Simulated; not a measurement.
Crystal: Ga2O3.

```xyz
10
Lattice="2.3179 1.2581 4.4743 -2.5510 1.4287 4.5492 0.0312 -3.0044 4.6137" Properties=species:S:1:pos:R:3 pbc="T T T"
Ga   -0.0777   -0.1081    4.8541
Ga   -0.0329   -0.0594    1.9775
Ga   -0.1181   -0.2075    8.7913
Ga   -0.1558   -0.2684   11.6644
O    -1.1324    1.2958    7.9375
O    -0.8006   -1.7461    8.0079
O     1.5577   -0.0994    7.9207
O     0.9209   -1.6026    5.6984
O     0.6070    1.4082    5.6278
O    -1.7774   -0.2001    5.7061
```

The cell isn't the ideal one: cell sheared at random, sigma 0.03, atoms nudged by 0.01 Å.

Base run:

| Property | Result |
| --- | --- |
| Program | unnamed code |
| Functional | r2SCAN |
| Potentials or basis | built-in PAW |
| Cutoff | 500 eV |
| Density cutoff | 2000 eV |
| k mesh | 7 × 7 × 6 |
| Occupations | fermi-dirac, width 0.05 eV |
| Spin | no spin polarisation |

Its results: band gap on the k mesh 3.35 eV, indirect (least direct gap 3.54 eV); pressure 2.8 GPa; largest force 0.983 eV/Å.

Problem. The run is repeated on the same cell with these changes: functional from r2SCAN to LDA; cutoff from 500 eV to 420 eV; density cutoff from 2000 eV to 1680 eV. What comes out?

Solution. Band gap on the k mesh 2.60 eV, indirect (least direct gap 2.79 eV); pressure -2.8 GPa; largest force 0.904 eV/Å.

r2SCAN gives the wider gap, since meta-GGAs in the generalised Kohn-Sham scheme recover part of the derivative discontinuity.

Caveats: the PAW data sets come from PBE, with cores solved anew for the run's functional, which leaves a small shift of forces and pressure; odd divisions of the mesh miss points on the zone boundary, where band edges often lie, so the gap on the mesh can be too wide (some runs); the density of states is complete only up to the lowest level of the last band computed (some runs).

A k mesh can miss the band edges.

Not every run made on this cell is shown here.

Cost: of two timed runs behind this (inputs of 10 atoms), the shorter took 27 s of wall time and the longer 3 min, on 4 threads of Arm Neoverse V2 or Intel Xeon Platinum 8488C (Sapphire Rapids). For example: LDA band structure, 27 s. Launch command: `dft run input.yaml --threads 4 --pin off --max-ram 11264MiB --backend cpu --events-out ev --progress --plain --runs-dir out`. The hosts were shared with other jobs. The program was a development build.
